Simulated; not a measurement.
Input deck for the program, then the block of the output on the nuclei.

The cell is a computed structure from the Materials Project (it need not be an observed phase), taken as it stands.

```yaml
crystal:
  lattice:
    - [1.8857263041, -4.9140696218, 0.0]
    - [1.8857263041, 4.9140696218, 0.0]
    - [0.0, 0.0, 10.0115138401]
  atoms:
    - { symbol: Ti, position: [0.69941168, 0.30058832, 0.75] }
    - { symbol: Ti, position: [0.30058832, 0.69941168, 0.25] }
    - { symbol: Ti, position: [0.36984722, 0.63015278, 0.55809173] }
    - { symbol: Ti, position: [0.63015278, 0.36984722, 0.44190827] }
    - { symbol: Ti, position: [0.63015278, 0.36984722, 0.05809173] }
    - { symbol: Ti, position: [0.36984722, 0.63015278, 0.94190827] }
    - { symbol: O, position: [0.72912809, 0.27087191, 0.25] }
    - { symbol: O, position: [0.27087191, 0.72912809, 0.75] }
    - { symbol: O, position: [0.44793992, 0.55206008, 0.37741181] }
    - { symbol: O, position: [0.55206008, 0.44793992, 0.62258819] }
    - { symbol: O, position: [0.55206008, 0.44793992, 0.87741181] }
    - { symbol: O, position: [0.44793992, 0.55206008, 0.12258819] }
    - { symbol: O, position: [0.81729034, 0.18270966, 0.93223848] }
    - { symbol: O, position: [0.18270966, 0.81729034, 0.06776152] }
    - { symbol: O, position: [0.18270966, 0.81729034, 0.43223848] }
    - { symbol: O, position: [0.81729034, 0.18270966, 0.56776152] }
kpoints:
  mp_grid: { grid: [9, 9, 3] }
scf:
  occupations: { method: fermi_dirac, width: 0.05 }
hamiltonian:
  xc: pbe
  pseudopotentials: { kind: paw, frozen_core: stored }
output:
  forces: true
  stress: true
  populations: true
  efg: { quadrupole_moments_barn: { Ti: 0.247, O: -0.02558 } }
```

```sh
dft run input.yaml --threads 1 --pin off --max-ram 3072MiB --backend cpu --events-out ev --progress --plain --runs-dir out
```

Of the output, the block on the nuclei alone is shown; the set-up, the SCF iterations, energies, forces and stress are cut. One atom of each set with nearly equal values is shown.

```
--- PAW observables at the nuclei: V_zz in 10²¹ V/m², potentials from the cell's mean, atoms counted from 1 ---
  atom   1  Ti V_zz =    +1.097779   η = 0.0684   by run symmetry: allowed   C_q = +6.5564 MHz
            electrostatic potential = -2527.253001 V   contact ρ = none
  atom   3  Ti V_zz =    -1.117595   η = 0.3111   by run symmetry: allowed   C_q = -6.6748 MHz
            electrostatic potential = -2527.400294 V   contact ρ = none
  atom   7  O  V_zz =    -2.223824   η = 0.5066   by run symmetry: allowed   C_q = +1.3755 MHz
            electrostatic potential = -623.783359 V   contact ρ = none
  atom   9  O  V_zz =    +1.210011   η = 0.9850   by run symmetry: allowed   C_q = -0.7484 MHz
            electrostatic potential = -623.910174 V   contact ρ = none
  atom  13  O  V_zz =    -0.813537   η = 0.8788   by run symmetry: allowed   C_q = +0.5032 MHz
            electrostatic potential = -623.883326 V   contact ρ = none
```

The run took 29 s of wall time (29 s of CPU time) and 0.84 GiB at its peak, on 1 thread of Intel Xeon 6975P-C (Granite Rapids) (x86_64; 16 cores open to the job, memory cap 3.0 GiB, no GPU), a shared host with a load of 0.3 a core.

The largest force is 0.3 eV/Å, so the atoms aren't at the calculated equilibrium and relaxing them would move these values. With no gap above 0.1 eV, as in a metal, the gradients can converge slowly in k. Semilocal functionals can leave a metal where correlation in the d or f shell opens a gap in the real compound, and that would change the values at and beside Ti.
